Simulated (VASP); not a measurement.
# TiB (I-4m2) in VASP: a series of runs

Runs on TiB. Level: PBE. Tasks: single point.

All numbers are computed with VASP 6.6.1; they aren't measurements. Logs are shortened: lines on timing, memory, paths and dates and some standing lists are left out, and cuts for length are marked.

### Step 1. The cell of the first run

Symmetry: I-4m2, No. 119, tetragonal system. Conventional cell: a = 2.882 Å, b = 2.882 Å, c = 4.139 Å, α = 90.00°, β = 90.00°, γ = 90.00°. Ti (site symmetry -4m2) is surrounded by 4 B at 1.77 Å. B (site symmetry -4m2) has 4 Ti at 1.77 Å as nearest neighbours.

### Step 2. Single point, PBE (strain -0.030 along x and y, -0.015 along z, atoms carried along)

INCAR reads:

```
SYSTEM = TiB
ALGO = Fast
EDIFF = 1E-6
ENCUT = 520
GGA = PE
ISIF = 2
ISMEAR = 0
LASPH = .True.
LCHARG = .False.
LREAL = .False.
LWAVE = .False.
NBANDS = 14
NELM = 60
PREC = Accurate
SIGMA = 0.15
```

KPOINTS reads:

```
k-points
0
Gamma
  20 20 20
  0 0 0
```

POSCAR reads:

```
TiB
1.0
    0.0000000000      2.0379700000      2.0694850000
    2.0379700000      0.0000000000      2.0694850000
    2.0379700000      2.0379700000      0.0000000000
Ti B
1 1
Direct
    0.7500000000      0.7500000000      0.7500000000
    0.0000000000      0.0000000000      0.0000000000
```

Potentials or basis: VASP PAW PBE potentials, release 64 (Ti_sv, B).

Run with:

```bash
> cat potpaw_PBE.64/Ti_sv/POTCAR potpaw_PBE.64/B/POTCAR > POTCAR
> mpirun -np 1 vasp_std > vasp.out
```

OUTCAR:

```text
SYSTEM = TiB
   EDIFF = 1E-6
   ENCUT = 520
   GGA = PE
   ISIF = 2
   ISMEAR = 0
   LASPH = .True.
   LREAL = .False.
   NELM = 60
   PREC = Accurate

 ion  position               nearest neighbor table
   1  0.750  0.750  0.750-   2 1.77   2 1.77   2 1.77   2 1.77
   2  0.000  0.000  0.000-   1 1.77   1 1.77   1 1.77   1 1.77

  LATTYP: Found a body centered tetragonal cell.
 ALAT       =     2.8821248137
 C/A-ratio  =     1.4360828443

  Lattice vectors:

 A1 = (  -2.0379700000,   0.0000000000,   2.0694850000)
 A2 = (   2.0379700000,   0.0000000000,   2.0694850000)
 A3 = (   0.0000000000,   2.0379700000,  -2.0694850000)

Analysis of symmetry for initial positions (statically):
=====================================================================
 Subroutine PRICEL returns:
 Original cell was already a primitive cell.

 Routine SETGRP: Setting up the symmetry group for a
 body centered tetragonal supercell.

 Subroutine GETGRP returns: Found  8 space group operations
 (whereof  8 operations were pure point group operations)
 out of a pool of 16 trial point group operations.

The static configuration has the point symmetry D_2d.

Analysis of symmetry for dynamics (positions and initial velocities):
=====================================================================
 Subroutine PRICEL returns:
 Original cell was already a primitive cell.

 Routine SETGRP: Setting up the symmetry group for a
 body centered tetragonal supercell.

 Subroutine GETGRP returns: Found  8 space group operations
 (whereof  8 operations were pure point group operations)
 out of a pool of 16 trial point group operations.

The dynamic configuration has the point symmetry D_2d.

 Subroutine INISYM returns: Found  8 space group operations
 (whereof  8 operations are pure point group operations),
 and found     1 'primitive' translations

----------------------------------------------------------------------------------------

                                     Primitive cell

  volume of cell :      17.1905

  direct lattice vectors                    reciprocal lattice vectors
     0.000000000  2.037970000  2.069485000    -0.245342179  0.245342179  0.241606003
     2.037970000  0.000000000  2.069485000     0.245342179 -0.245342179  0.241606003
     2.037970000  2.037970000  0.000000000     0.245342179  0.245342179 -0.241606003

  length of vectors
     2.904494773  2.904494773  2.882124814     0.422799042  0.422799042  0.422799042

  position of ions in fractional coordinates (direct lattice)
     0.750000000  0.750000000  0.750000000
     0.000000000  0.000000000  0.000000000

  ion indices of the primitive-cell ions
   primitive index   ion index
                 1           1
                 2           2

----------------------------------------------------------------------------------------

 KPOINTS: k-points

Automatic generation of k-mesh.
 Grid dimensions read from file:
 generate k-points for:   20   20   20

 Generating k-lattice:

  Cartesian coordinates                     Fractional coordinates (reciprocal lattice)
    -0.012267109  0.012267109  0.012080300     0.050000000 -0.000000000  0.000000000
     0.012267109 -0.012267109  0.012080300    -0.000000000  0.050000000  0.000000000
     0.012267109  0.012267109 -0.012080300     0.000000000  0.000000000  0.050000000

  Length of vectors
     0.021139952  0.021139952  0.021139952

  Shift w.r.t. Gamma in fractional coordinates (k-lattice)
     0.000000000  0.000000000  0.000000000

 Subroutine IBZKPT returns following result:
 ===========================================

 Found    641 irreducible k-points:

 Following reciprocal coordinates:
            Coordinates               Weight
  0.000000  0.000000  0.000000      1.000000
  0.050000 -0.000000  0.000000      8.000000
  0.100000 -0.000000  0.000000      8.000000
  0.150000 -0.000000  0.000000      8.000000
  0.200000 -0.000000  0.000000      8.000000
  0.250000 -0.000000  0.000000      8.000000
[... 16 lines left out ...]
 -0.400000  0.050000  0.000000      8.000000
 -0.350000  0.050000  0.000000      8.000000
 [... further k-points ...]
   k-points           NKPTS =    641   k-points in BZ     NKDIM =    641   number of bands    NBANDS=     14
   number of dos      NEDOS =    301   number of ions     NIONS =      2
   total plane-waves  NPLWV =  13824
   dimension x,y,z NGX =    24 NGY =   24 NGZ =   24
   dimension x,y,z NGXF=    48 NGYF=   48 NGZF=   48
   ions per type =               1   1
   NGX,Y,Z   is equivalent  to a cutoff of  13.74, 13.74, 13.84 a.u.
   NGXF,Y,Z  is equivalent  to a cutoff of  27.47, 27.47, 27.69 a.u.
 SYSTEM =  TiB
   PREC   = accura    normal or accurate (medium, high low for compatibility)
   ISTART =      0    job   : 0-new  1-cont  2-samecut
   ICHARG =      2    charge: 1-file 2-atom 10-const
   ISPIN  =      1    spin polarized calculation?
   LNONCOLLINEAR =      F non collinear calculations
   LSORBIT =      F    spin-orbit coupling
   LASPH  =      T    aspherical Exc in radial PAW
   ENCUT  =  520.0 eV  38.22 Ry    6.18 a.u.   5.40  5.40  5.36*2*pi/ulx,y,z
   NELM   =     60;   NELMIN=  2; NELMDL= -5     # of ELM steps
   EDIFF  = 0.1E-05   stopping-criterion for ELM
   LREAL  =      F    real-space projection
   EDIFFG = 0.1E-04   stopping-criterion for IOM
   NSW    =      0    number of steps for IOM
   IBRION =     -1    ionic relax: 0-MD 1-quasi-New 2-CG
   NFREE  =      0    steps in history (QN), initial steepest desc. (CG)
   ISIF   =      2    stress and relaxation
   ISYM   =      2    0-nonsym 1-usesym 2-fastsym
   POTIM  = 0.5000    time-step for ionic-motion
   TEBEG  =    0.0;   TEEND  =   0.0 temperature during run
   PSTRESS=    0.0 pullay stress
   NELECT =      15.0000    total number of electrons
   NUPDOWN=      -1.0000    fix difference up-down
   EMIN   =  10.00;   EMAX   =-10.00  energy-range for DOS
   EFERMI =   0.00;   METHOD = LEGACY
   ISMEAR =     0;   SIGMA  =   0.15  broadening in eV -4-tet -1-fermi 0-gaus
   EFERMI_NEDOS =   21; number of points for ismear=-14 and -15
   IALGO  =     68    algorithm
   IMIX   =      4    mixing-type and parameters
     AMIX     =   0.40;   BMIX     =  1.00
     AMIX_MAG =   1.60;   BMIX_MAG =  1.00
  volume/ion in A,a.u.               =       8.60        58.00
  Fermi-wavevector in a.u.,A,eV,Ry     =   1.564381  2.956252 33.297389  2.447289
  Thomas-Fermi vector in A             =   2.667013
   LORBIT       =      0    0 simple, 1 ext, 2 COOP (PROOUT), +10 PAW based schemes
   GGA     = PE    functional components
   LHFCALC =     F    Hartree Fock is set to
   AEXX    =    0.0000 exact exchange contribution
   IVDW    =     0    specifies the selected vdW correction
   LEPSILON=     F    determine dielectric tensor
   LRPA    =     F    only Hartree local field effects (RPA)
 non-spin polarized calculation
 RMM-DIIS sequential band-by-band and
 Gauss-broadening in eV      SIGMA  =   0.15
  energy-cutoff  :      520.00
  volume of cell :       17.19
 maximum number of plane-waves:       479
 NGX is ok and might be reduce to    24
   NGX = 11   NGY = 11   NGZ = 11

 number of electron      15.0000002 magnetization

 Free energy of the ion-electron system (eV)
  ---------------------------------------------------
  ext. energy  EPLUGINS =         0.00000000
  ---------------------------------------------------
  free energy    TOTEN  =        -8.87469650 eV

  energy without entropy =       -8.86719276  energy(sigma->0) =       -8.87094463

 E-fermi :  10.1910     XC(G=0): -13.1536

 val. band max:       10.1797187614   @ k =   0.4500  -0.0000   0.2500
 cond. band min:      10.1949435018   @ k =  -0.3000   0.0500   0.3000
 fundamental gap:      0.0152247404
 Fermi energy:        10.1910322595

 k-point     1 :       0.0000    0.0000    0.0000
  band No.  band energies     occupation
      1     -44.5282      2.00000
      2     -20.5696      2.00000
      3     -20.5497      2.00000
      4     -20.5497      2.00000
      5       1.0181      2.00000
      6       8.0033      2.00000
      7       8.0608      2.00000
      8       8.0608      2.00000
      9      13.5491      0.00000
     10      13.7501      0.00000
     11      23.2156      0.00000
     12      23.4644      0.00000
     13      23.7446      0.00000
     14      23.7446      0.00000

 k-point     2 :       0.0500   -0.0000    0.0000
  band No.  band energies     occupation
      1     -44.5245      2.00000
      2     -20.5865      2.00000
      3     -20.5627      2.00000
      4     -20.5532      2.00000
      5       1.0960      2.00000
      6       8.0019      2.00000
      7       8.0695      2.00000
      8       8.0968      2.00000
      9      13.5153      0.00000
     10      13.7124      0.00000
     11      23.1930      0.00000
     12      23.5133      0.00000
     13      23.7102      0.00000
     14      23.7766      0.00000

 k-point     3 :       0.1000   -0.0000    0.0000
  band No.  band energies     occupation
      1     -44.5134      2.00000
      2     -20.6579      2.00000
      3     -20.5774      2.00000
      4     -20.5632      2.00000
      5       1.3247      2.00000
      6       7.9357      2.00000
      7       8.1571      2.00000
      8       8.1989      2.00000
      9      13.4310      0.00000
     10      13.6160      0.00000
     11      22.8858      0.00000
     12      23.6880      0.00000
     13      23.8122      0.00000
     14      23.8414      0.00000
[... 324 lines left out ...]
 k-point    23 :      -0.4000    0.0500    0.0000
  band No.  band energies     occupation
      1     -44.3791      2.00000
      2     -21.4872      2.00000
      3     -20.7338      2.00000
      4     -20.6763      2.00000
      5       4.3618      2.00000
      6       7.6855      2.00000
      7       8.6902      2.00000
      8       8.9196      2.00000
      9      14.1111      0.00000
     10      14.6329      0.00000
     11      17.1668      0.00000
     12      21.1563      0.00000
     13      21.6580      0.00000
     14      23.2098      0.00000

 k-point    24 :      -0.3500    0.0500    0.0000
  band No.  band energies     occupation
      1     -44.3946      2.00000
      2     -21.3953      2.00000
      3     -20.7220      2.00000
      4     -20.6592      2.00000
      5       4.0060      2.00000
      6       7.5763      2.00000
      7       8.6976      2.00000
      8       8.9011      2.00000
      9      13.7214      0.00000
     10      14.3327      0.00000
     11      17.9949      0.00000
     12      21.6644      0.00000
     13      22.3076      0.00000
     14      23.5074      0.00000

 [... further k-points ...]

------------------------ aborting loop because EDIFF is reached ----------------------------------------

  FORCE on cell =-STRESS in cart. coord.  units (eV):
  Direction    XX          YY          ZZ          XY          YZ          ZX
  --------------------------------------------------------------------------------------
  -------------------------------------------------------------------------------------
  Total       16.5713281     16.5713281     17.0115803      0.0000000      0.0000000      0.0000000
  in kB     1544.4720299   1544.4720299   1585.5041742      0.0000000      0.0000000      0.0000000
  external PRESSURE =    1558.1494113 kB  Pullay stress =       0.0000000 kB

 VOLUME and BASIS-vectors are now :
 -----------------------------------------------------------------------------
  energy-cutoff  :      520.00
  volume of cell :       17.19
      direct lattice vectors                 reciprocal lattice vectors
     0.000000000  2.037970000  2.069485000    -0.245342179  0.245342179  0.241606003
     2.037970000  0.000000000  2.069485000     0.245342179 -0.245342179  0.241606003
     2.037970000  2.037970000  0.000000000     0.245342179  0.245342179 -0.241606003

 POSITION                                       TOTAL-FORCE (eV/Angst)
 -----------------------------------------------------------------------------------
      3.05696      3.05696      3.10423         0.000000     -0.000000     -0.000000
      0.00000      0.00000      0.00000        -0.000000      0.000000      0.000000
 -----------------------------------------------------------------------------------
    total drift:                               -0.000000     -0.000000      0.000002

  FREE ENERGIE OF THE ION-ELECTRON SYSTEM (eV)
  ---------------------------------------------------
  free  energy   TOTEN  =        -8.8746964989 eV

  energy  without entropy=       -8.8671927571  energy(sigma->0) =       -8.87094463
```

Run time: 2.7 min. Hardware: 1 thread of AMD EPYC 9R45 (Zen 5), shared host; peak memory 0.24 GiB.

What came out:

- Free energy: -8.8747 eV
- Pressure: 155.8 GPa
- Band gap on the k mesh: none (metal or under the smearing width)

Levels at points of the mesh, in eV from the Fermi level:
```
           k point  band 6  band 7  band 8  band 9  band 10  band 11
(0.00, 0.00, 0.00)   -2.19   -2.13   -2.13    3.36     3.56    13.02
(0.50, 0.00, 0.00)   -2.35   -1.48   -1.32    4.44     4.51     6.47
(0.50, 0.50, 0.00)   -4.22    1.14    2.19    2.19     5.11     6.59
(0.50, 0.00, 0.50)   -4.27    1.40    2.05    2.16     5.08     6.50
```

Caveat: the cell as given lies far from equilibrium; so large a pressure means that the cell lies far from this level's equilibrium, or that cutoff or potentials fall short.

### Step 3. Single point, PBE (strain +0.000 along x and y, -0.030 along z, atoms carried along)

INCAR reads:

```
PREC = Accurate
ENCUT = 520
EDIFF = 1E-6
ISMEAR = 0
SIGMA = 0.15
LREAL = False
LASPH = True
NELM = 80
ALGO = Fast
ISIF = 2
LWAVE = False
LCHARG = True
GGA = PE
LELF = True
LVHAR = True
NBANDS = 14
```

KPOINTS reads:

```
Automatic mesh
0
Gamma
  20 20 20
```

POSCAR reads:

```
TiB
1.0
    0.0000000000      2.1010000000      2.0379700000
    2.1010000000      0.0000000000      2.0379700000
    2.1010000000      2.1010000000      0.0000000000
Ti B
1 1
Direct
    0.7500000000      0.7500000000      0.7500000000
    0.0000000000      0.0000000000      0.0000000000
```

Potentials or basis: VASP PAW PBE potentials, release 64 (Ti_sv, B).

Run with:

```bash
> cat potpaw_PBE.64/Ti_sv/POTCAR potpaw_PBE.64/B/POTCAR > POTCAR
> mpirun -np 1 vasp_std > vasp.out
```

Wall time 3.3 min (1 thread of AMD EPYC 9R45 (Zen 5), shared host); peak memory 0.25 GiB.

Results (log left out):

* Free energy: -9.6041 eV
* Pressure: 133.2 GPa
* Band gap on the k mesh: none (metal or under the smearing width)

Stress tensor (GPa, compression positive):
```
135.85   0.00   0.00
  0.00 135.85   0.00
  0.00   0.00 127.80
```

Levels at points of the mesh, in eV from the Fermi level:
| k point | band 6 | band 7 | band 8 | band 9 | band 10 | band 11 |
| --- | --- | --- | --- | --- | --- | --- |
| (0.00, 0.00, 0.00) | -2.05 | -2.05 | -1.95 | 3.17 | 3.53 | 12.57 |
| (0.50, 0.00, 0.00) | -2.45 | -1.45 | -1.15 | 4.22 | 4.37 | 6.14 |
| (0.50, 0.50, 0.00) | -4.34 | 1.48 | 1.88 | 1.88 | 4.86 | 6.27 |
| (0.50, 0.00, 0.50) | -4.26 | 1.00 | 1.91 | 2.14 | 4.86 | 6.17 |

Caveat: the cell as given lies far from equilibrium; so large a pressure means that the cell lies far from this level's equilibrium, or that cutoff or potentials fall short.
